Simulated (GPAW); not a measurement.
# TaSe2 (P-3m1) in GPAW: settings compared

The runs below take TaSe2 through relaxation of cell and atoms, single point, with BLYP+D4, PBE, LDA.

Everything below comes from runs of GPAW 26.7.0. Logs are shortened: lines on timing, memory, paths and dates and some standing lists are left out, and cuts for length are marked. The log counts tension as positive stress, the text compression.

## Step 1: The structure

It takes space group P-3m1 (No. 164, trigonal). Conventional cell: a = 3.510 Å, b = 3.510 Å, c = 6.600 Å, α = 90.00°, β = 90.00°, γ = 120.00°. Ta (site symmetry -3m) is surrounded by 6 Se at 2.60 Å. Se (site symmetry 3m) has 3 Ta at 2.60 Å as nearest neighbours.

The cell is a database's computed one.

## Step 2: Relaxation of cell and atoms, BLYP+D4, target pressure -2 GPa, at which the enthalpy is minimised

run.py reads:

```python
from ase import Atoms
from ase.calculators.mixing import SumCalculator
from ase.filters import FrechetCellFilter
from ase.io import write
from ase.optimize import FIRE
from ase.units import GPa
from dftd4.ase import DFTD4
from gpaw import GPAW, PW, setup_paths

setup_paths.insert(0, '.')

atoms = Atoms(['Ta', 'Se', 'Se'],
              cell=[[3.5098476785, 0.0, 0.0],
                    [-1.7549238393, 3.039617253, 0.0],
                    [0.0, 0.0, 6.59959885]],
              scaled_positions=[[0.0, 0.0, 0.0],
                                [0.3333333333, 0.6666666667, 0.24660727],
                                [0.6666666667, 0.3333333333, 0.75339273]],
              pbc=True)

calc = GPAW(mode=PW(600),
            xc='BLYP',
            kpts={'size': (9, 9, 4), 'gamma': True},
            occupations={'name': 'fermi-dirac', 'width': 0.05},
            nbands=25,
            convergence={'density': 1e-05, 'forces': 0.0001},
            eigensolver='davidson',
            maxiter=150,
            txt='gpaw.txt')
atoms.calc = SumCalculator([calc, DFTD4(method='blyp')])
opt = FIRE(FrechetCellFilter(atoms, scalar_pressure=-2 * GPa), trajectory='relax.traj', logfile='-')
done = opt.run(fmax=0.05, steps=100)
calc.write('gs.gpw')
write('result.traj', atoms)
print('Converged:', done)
print('Cell:', atoms.cell.cellpar().round(4))
print('Volume:', round(atoms.get_volume(), 4))
print(atoms.get_scaled_positions().round(5))
```

Potentials or basis: PAW data sets generated in the run's folder for this functional, pw.

Started as:

```sh
> gpaw-setup -f BLYP Se Ta
> OMP_NUM_THREADS=1 python run.py
```

gpaw.txt:

```text
__  _  _
 | _ |_)|_||  |
 |__||  | ||/\| - 26.7.0

Input parameters:
  mode=PW(ecut=600.0),
  convergence={'density': 1e-05, 'forces': 0.0001},
  eigensolver=Davidson(niter=2),
  kpts=MonkhorstPack(size=(9, 9, 4), gamma=True),
  maxiter=150,
  nbands=25,
  occupations=Occupations(name='fermi-dirac', width=0.05),
  xc=XC(name='BLYP')

Diagonalizing LCAO Hamiltonian
Converting LCAO to pw mode

            Se

         Se

       Ta

Atoms  # Å, Bohr magnetons
|   | symbol |         x |        y |        z |    initial magnetic moments |
|---|--------|-----------|----------|----------|-----------------------------|
| 0 |     Ta |  0.000000 | 0.000000 | 0.000000 | ( 0.0000,  0.0000,  0.0000) |
| 1 |     Se | -0.000000 | 2.026412 | 1.627509 | ( 0.0000,  0.0000,  0.0000) |
| 2 |     Se |  1.754924 | 1.013206 | 4.972090 | ( 0.0000,  0.0000,  0.0000) |

Unit cell  # Å
| periodic |         x |        y |        z |  lengths |     angles |
|----------|-----------|----------|----------|----------|------------|
|      yes |  3.509848 | 0.000000 | 0.000000 | 3.509848 |  90.000000 |
|      yes | -1.754924 | 3.039617 | 0.000000 | 3.509848 |  90.000000 |
|      yes |  0.000000 | 0.000000 | 6.599599 | 6.599599 | 120.000000 |

Number of symmetries: 12
Symmetry operations  # r_c * U_cc + t_c -> r_c
|    | kind |            matrix            |
|----|------|------------------------------|
|  0 |  σ   |  1, 1, 0,  0,-1, 0,  0, 0, 1 |
|  1 |  S6  |  1, 1, 0, -1, 0, 0,  0, 0,-1 |
|  2 |  E   |  1, 0, 0,  0, 1, 0,  0, 0, 1 |
|  3 |  C2  |  1, 0, 0, -1,-1, 0,  0, 0,-1 |
|  4 |  C2  |  0, 1, 0,  1, 0, 0,  0, 0,-1 |
|  5 |  C3  |  0, 1, 0, -1,-1, 0,  0, 0, 1 |
|  6 |  S6  |  0,-1, 0,  1, 1, 0,  0, 0,-1 |
|  7 |  σ   |  0,-1, 0, -1, 0, 0,  0, 0, 1 |
|  8 |  σ   | -1, 0, 0,  1, 1, 0,  0, 0, 1 |
|  9 |  i   | -1, 0, 0,  0,-1, 0,  0, 0,-1 |
| 10 |  C3  | -1,-1, 0,  1, 0, 0,  0, 0, 1 |
| 11 |  C2  | -1,-1, 0,  0, 1, 0,  0, 0,-1 |

BZ-sampling:
  Number of BZ points: 324
  Number of IBZ points: 43

  Monkhorst-Pack size: [9, 9, 4]
  Monkhorst-Pack shift: [0.0, 0.0, 0.125]
[... 127 lines left out ...]
SCF iterations
|iter     | |      energy | eigst |  dens |force |
|---------|-|-------------|-------|-------|------|
|iter:   1| |  -17.006194 | -0.09 |       |      |
|iter:   2| |  -16.926461 | -1.63 | -1.14 |      |
|iter:   3| |  -16.701223 | -1.77 | -1.18 |      |
|iter:   4| |  -16.682239 | -2.58 | -1.60 |      |
|iter:   5| |  -16.680429 | -3.30 | -1.91 |      |
|iter:   6| |  -16.678062c| -3.81 | -2.08 |      |
|iter:   7| |  -16.678120c| -4.94 | -3.03 |      |
|iter:   8| |  -16.678127c| -6.09 | -3.63 |      |
|iter:   9| |  -16.678127c| -7.04 | -4.26 |      |
|iter:  10| |  -16.678127c| -7.87c| -4.94 |      |
|iter:  11| |  -16.678127c| -8.55c| -5.55c|      |
|iter:  12| |  -16.678127c| -9.18c| -6.39c|-5.10c|
[... 238 lines left out ...]
|iter:  11| |  -16.695298c| -8.52c| -5.50c|      |
|iter:  12| |  -16.695298c| -9.16c| -6.39c|-5.08c|
[... 224 lines left out ...]
SCF iterations
|iter     | |      energy | eigst |  dens |force |
|---------|-|-------------|-------|-------|------|
|iter:   1| |  -16.829519 |       |       |      |
|iter:   2| |  -16.779782 | -3.58 | -1.57 |      |
|iter:   3| |  -16.721167 | -3.00 | -1.70 |      |
|iter:   4| |  -16.718111 | -4.01 | -2.26 |      |
|iter:   5| |  -16.717154c| -4.22 | -2.54 |      |
|iter:   6| |  -16.717128c| -5.17 | -3.02 |      |
|iter:   7| |  -16.717128c| -6.13 | -3.66 |      |
|iter:   8| |  -16.717126c| -6.83 | -4.10 |      |
|iter:   9| |  -16.717126c| -7.91c| -5.02c|      |
|iter:  10| |  -16.717126c| -8.71c| -5.39c|-3.70 |
|iter:  11| |  -16.717126c| -9.45c| -6.27c|-4.27c|

Converged in 11 steps
Energy contributions relative to reference atoms: (reference = -556428.070399)

Energy contributions:
  Kinetic:          30.584705
  Coulomb:         -31.171576
  Zero:             -0.238593
  External:          0.000000
  Xc:              -15.882836
  Entropy:          -0.017653
  Spinorbit:         0.000000
  ----------------------------
  Free energy:     -16.725953
  Extrapolated:    -16.717126
[... 447 lines left out ...]
SCF iterations
|iter     | |      energy | eigst |  dens |force |
|---------|-|-------------|-------|-------|------|
|iter:   1| |  -16.730726 |       |       |      |
|iter:   2| |  -16.730699 | -6.40 | -3.09 |      |
|iter:   3| |  -16.730684c| -6.15 | -3.23 |      |
|iter:   4| |  -16.730678c| -7.07 | -3.79 |      |
|iter:   5| |  -16.730677c| -7.28 | -4.02 |      |
|iter:   6| |  -16.730677c| -8.29c| -4.43 |      |
|iter:   7| |  -16.730677c| -9.36c| -5.21c|      |
|iter:   8| |  -16.730677c|-10.08c| -5.64c|-3.64 |
|iter:   9| |  -16.730677c|-11.01c| -6.50c|-5.78c|

Converged in 9 steps
Energy contributions relative to reference atoms: (reference = -556428.070399)

Energy contributions:
  Kinetic:          26.945272
  Coulomb:         -28.077671
  Zero:             -0.238155
  External:          0.000000
  Xc:              -15.351284
  Entropy:          -0.017678
  Spinorbit:         0.000000
  ----------------------------
  Free energy:     -16.739516
  Extrapolated:    -16.730677
[... 1625 lines left out ...]
SCF iterations
|iter     | |      energy | eigst |  dens |force |
|---------|-|-------------|-------|-------|------|
|iter:   1| |  -16.730365 |       |       |      |
|iter:   2| |  -16.730301 | -5.07 | -2.84 |      |
|iter:   3| |  -16.730205c| -5.60 | -2.92 |      |
|iter:   4| |  -16.730185c| -6.16 | -3.28 |      |
|iter:   5| |  -16.730187c| -7.04 | -3.73 |      |
|iter:   6| |  -16.730186c| -8.24c| -4.53 |      |
|iter:   7| |  -16.730186c| -9.00c| -4.87 |      |
|iter:   8| |  -16.730186c|-10.00c| -5.88c|      |
|iter:   9| |  -16.730186c|-10.78c| -6.31c|-7.28c|

Converged in 9 steps
Energy contributions relative to reference atoms: (reference = -556428.070399)

Energy contributions:
  Kinetic:          28.674395
  Coulomb:         -29.566307
  Zero:             -0.238081
  External:          0.000000
  Xc:              -15.591028
  Entropy:          -0.018330
  Spinorbit:         0.000000
  ----------------------------
  Free energy:     -16.739351
  Extrapolated:    -16.730186
[... 445 lines left out ...]
SCF iterations
|iter     | |      energy | eigst |  dens |force |
|---------|-|-------------|-------|-------|------|
|iter:   1| |  -16.731671 |       |       |      |
|iter:   2| |  -16.731308 | -4.90 | -2.65 |      |
|iter:   3| |  -16.730779c| -5.18 | -2.75 |      |
|iter:   4| |  -16.730747c| -5.91 | -3.09 |      |
|iter:   5| |  -16.730730c| -6.35 | -3.41 |      |
|iter:   6| |  -16.730728c| -7.43c| -4.00 |      |
|iter:   7| |  -16.730728c| -8.37c| -4.65 |      |
|iter:   8| |  -16.730728c| -9.05c| -5.09c|      |
|iter:   9| |  -16.730728c| -9.93c| -5.73c|-3.98 |
|iter:  10| |  -16.730728c|-10.71c| -6.64c|-4.71c|

Converged in 10 steps
Energy contributions relative to reference atoms: (reference = -556428.070399)

Energy contributions:
  Kinetic:          28.647568
  Coulomb:         -29.550848
  Zero:             -0.237470
  External:          0.000000
  Xc:              -15.580650
  Entropy:          -0.018657
  Spinorbit:         0.000000
  ----------------------------
  Free energy:     -16.740057
  Extrapolated:    -16.730728
[... 1697 lines left out ...]
Forces  # eV/Ang
|        x |        y |        z |
|----------|----------|----------|
|  0.00000 |  0.00000 |  0.00000 |  # Ta   0
| -0.00007 |  0.00004 |  0.02963 |  # Se   1
|  0.00007 | -0.00004 | -0.02963 |  # Se   2

# Writing to gs.gpw (mode='')
```

It took 24 min on 1 thread of Arm Neoverse V2, shared host; peak memory 0.71 GiB.

What came out:

```yaml
Free_energy: -18.6670 eV
Relaxed_volume: 23.83 Å³/atom
Relaxed_cell: a = 3.571 Å, b = 3.571 Å, c = 6.474 Å, α = 90.00°, β = 90.00°, γ = 120.00°
Space_group_after_relaxing_to_0.05_Å: P-3m1 (No. 164)
Energy_change_on_relaxing_the_enthalpy_is_what_falls: -6.7 meV/atom
Ionic_steps: 21
Pressure_after_relaxing: -2.2 GPa
Largest_force_after_relaxing: 0.046 eV/Å
Band_gap_on_the_k_mesh: none (metal or under the smearing width)
Dispersion_energy_per_atom: -0.644 eV
```

Forces on the atoms (eV/Å):
```
Ta   0.000  0.000  0.000
Se   0.000  0.000  0.046
Se   0.000  0.000 -0.046
```

Step by step:
```tsv
step	energy change (eV)	largest force (eV/Å)	pressure (GPa)	volume (Å³)
1	0.0000	0.5348	1.45	70.41
2	-0.0073	0.3879	0.57	70.76
3	-0.0120	0.1424	-0.88	71.39
4	-0.0053	0.1240	-2.47	72.15
5	-0.0057	0.1160	-2.44	72.13
6	-0.0064	0.1005	-2.37	72.11
7	-0.0074	0.0784	-2.27	72.07
8	-0.0085	0.0512	-2.15	72.03
9	-0.0096	0.0208	-2.02	71.99
10	-0.0105	0.0101	-1.90	71.95
11	-0.0112	0.0383	-1.79	71.92
12	-0.0118	0.0629	-1.71	71.90
13	-0.0121	0.0797	-1.69	71.91
14	-0.0117	0.0853	-1.73	71.94
15	-0.0115	0.0770	-1.86	72.00
16	-0.0111	0.0548	-2.06	72.07
17	-0.0106	0.0243	-2.29	72.14
18	-0.0107	0.0006	-2.47	72.14
19	-0.0122	0.0049	-2.53	72.04
20	-0.0154	0.0125	-2.43	71.83
21	-0.0202	0.0462	-2.19	71.49
```

Final structure:
```xyz
3
Lattice="3.5710 0.0000 0.0000 -1.7855 3.0926 0.0000 0.0001 0.0000 6.4736" Properties=species:S:1:pos:R:3 pbc="T T T"
Ta    0.0000    0.0000    0.0000
Se    0.0000    2.0617    1.6340
Se    1.7856    1.0308    4.8395
```

Levels at points of the mesh, in eV from the Fermi level:
```
           k point  band 11  band 12  band 13  band 14  band 15  band 16
(0.00, 0.00, 0.00)    -0.30    -0.30     0.04     0.08     0.08     3.57
(0.00, 0.00, 0.50)    -0.43    -0.43     0.07     0.07     0.69     3.85
```

Caveat: the real-space grid changes only in steps as the cell moves. Spin-orbit coupling is left out, which matters for the levels of Ta.

(Continued in part 2 of 2.)
